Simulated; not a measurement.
# Notes on LuAu

```yaml
crystal:
  lattice:
    - [3.46979, 0.00000, 0.00000]
    - [0.00000, 3.46979, 0.00000]
    - [0.00000, 0.00000, 3.46979]
  atoms:
    - { symbol: Au, position: [0.00000, 0.00000, 0.00000] }
    - { symbol: Lu, position: [0.50000, 0.50000, 0.50000] }
```

Level: PBE, no spin polarisation; 420 eV; 10×10×10 Γ-centred mesh; cold occupations (width 0.1549 eV); the program, fixed geometry.

How is the charge shared?

Bader charges in e: Lu +1.57, Au -1.57. In the mean Lu gives up most and Au takes most.

Is the cell too large or too small?

The pressure is 6.1 GPa (compression positive), so with the atoms held at these fractions the cell would first expand.

Is it stable against the elements?

-0.84 eV an atom against the elements' usual phases (free molecules for gases, crystals otherwise, with no correction for O₂ or N₂), so it is bound against them; other compounds may still compete. Relaxing would lower it.

Describe some of the short contacts.

Au–Lu at 3.00 Å: least valence density 0.21 e/Å³ and ELF 0.15 there. Au–Au at 3.47 Å: least valence density 0.17 e/Å³ and ELF 0.26 there. Lu–Lu at 3.47 Å: least valence density 0.09 e/Å³ and ELF 0.11 there. Both are smooth PAW fields, read partly inside the augmentation spheres.

Metal or insulator?

It is a metal, with about 0.95 states/eV a cell as the mean within 0.25 eV of the Fermi level, mostly Lu d (61 %).

Are the atoms at rest?

The forces vanish by the symmetry of the sites.

Origin: a database entry at a rescaled volume. Caveats: wide smearing.

Timing: the run behind this (2 atoms in its input) took 14 s of wall time on one thread (processor not recorded). The program was a development build.
